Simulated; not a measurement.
**CsCdCl₃: strain energy, fitted**

CsCdCl₃, Pm-3m, a = 5.257 Å. The structure is a COD entry; whether it is the stable form wasn't checked. The program: r2SCAN, PAW, 500 eV, Γ-centred 6×6×6 mesh on 5 atoms, Gaussian smearing 0.02 eV; no spin polarisation. Series: strain along c alone, the other axes held, atoms fixed by symmetry; x is the strain in per cent. y is the free energy over the unstrained cell, V0 = 29.062 Å³/atom.

```tsv
x (%)	y (meV/atom)
-6.0	?
-4.0	10.75
-2.0	2.52
0.0	0.00
2.0	2.10
4.0	7.90
6.0	16.63
```

**Question.** Fit y = c2 x² + c3 x³ to the other rows, turn c2 into a modulus, and predict the missing energy.

**Answer.** Least squares on the rows shown. y = 0.58605 x² − 0.020933 x³. In eV per unit strain² c2 is 5.861; this is C33 with relaxed ions (E = ½ C33 V0 ε²): 2 × 5.861 × 160.2 / (29.062) = 65 GPa. At x = -6.0 the fit asked for gives 25.62 meV/atom. The run gave 26.01 meV/atom, so the fit is 0.39 meV/atom too low, 1.5 % of the span of the series, against an rms of 0.08 meV/atom on the fitted rows. The row lies outside the fitted range. With a term in x⁴ added, a fit to the same known rows predicts 26.26 meV/atom, a smaller miss on the other side.

Symmetry holds off the tilts and polar distortions that many cubic perovskites undergo.

Timing: 14 of the runs behind this (inputs of 5 atoms) needed 14 to 64 s of wall time each (median 33 s), on one thread of Arm Neoverse V1. Launch command: `dft run input.yaml --threads 1 --pin off --max-ram 2560MiB --backend cpu --events-out ev --progress --plain --runs-dir out`. The hosts were shared, so the times are rough. The program was a development build.
